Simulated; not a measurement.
**Relativistic treatment of TlF**

```yaml
crystal:
  lattice:
    - [0.00000, 2.74750, 3.04000]
    - [2.59000, 0.00000, 3.04000]
    - [2.59000, 2.74750, 0.00000]
  atoms:
    - { symbol: Tl, position: [0.00000, 0.00000, 0.00000] }
    - { symbol: F, position: [0.50000, 0.50000, 0.50000] }
```

Atom numbers follow the list: Tl1, F2.

The geometry is COD entry 1010462, unchecked; take it as a test cell. It is an old determination, and later ones may differ.

One fixed cell is solved with PBE by full-potential LAPW under different relativistic treatments. Pressure is positive in compression.

Numerical set-up: a Γ-centred 9×9×9 k mesh, Fermi–Dirac smearing of 0.01 eV, basis error target 1 meV/atom, no spin polarisation.

Gaps under 0.4 eV may close at points that the mesh misses.

```
                                             setting  P (GPa)  gap on the k mesh (eV)
                                 scalar-relativistic     3.80                    2.27
                                    non-relativistic     4.49                       ?
                            with spin–orbit coupling        ?                    2.09
                   scalar-relativistic, point nuclei     3.80                    2.27
scalar-relativistic, inner shells corrected to Dirac     3.81                    2.26
```

Give the missing entry: row "non-relativistic", column "gap on the k mesh (eV)".

0.39.

What belongs in the row "with spin–orbit coupling", column "P (GPa)"?

3.58.

Cost: 5 timed runs behind this (inputs of 2 atoms) took 24 s to 4.6 min of wall time each (median 29 s), on one thread (processor not recorded). The program was a development build.
